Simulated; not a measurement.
Electrostatic potentials at the F nuclei in KY3F10

Cell: a Materials Project structure (computed, not necessarily an observed phase).

Space group Fm-3m (No. 225); a = 11.5305 Å.

```
site  Wyckoff  site symmetry       x       y       z
   K       8c           -43m  0.7500  0.7500  0.7500
   Y      24e           4m.m  0.5000  0.5000  0.7599
  F9      32f            .3m  0.6122  0.6122  0.8878
 F17      48i           m.m2  0.6659  0.6659  0.5000
```

One atom of each set is listed; the run and its k-mesh use a cell of 28 atoms with edges of 8.15, 8.15, 8.15 Å.

Level of theory: DFT, PBE, plane waves and PAW, scalar-relativistic, 420 eV cutoff, Γ-centred 4×4×4 k-points, Fermi–Dirac smearing 0.02 eV.

The potential at a nucleus is that of all electrons and the other nuclei. A higher potential binds the core electrons more strongly, so differences between sites of one element are the initial-state part of core-level shifts.

(1) Rank the F sites by the potential at the nucleus, lowest first, and give each against the lowest.
A. F9: 3 Y at 2.35 Å, 1 K at 2.75 Å
B. F17: 2 Y at 2.20 Å, angle 149°; also 2 K at 3.19 Å

Results:

(1) B (0.00 V), A (0.67 V).

The run behind this (28 atoms in its input) took 86 s of wall time on one thread of Arm Neoverse N1. The command was `dft run input.yaml --threads 1 --pin off --max-ram 2560MiB --backend cpu --events-out ev --progress --plain --runs-dir out`. The host was shared, and the program was a development build.
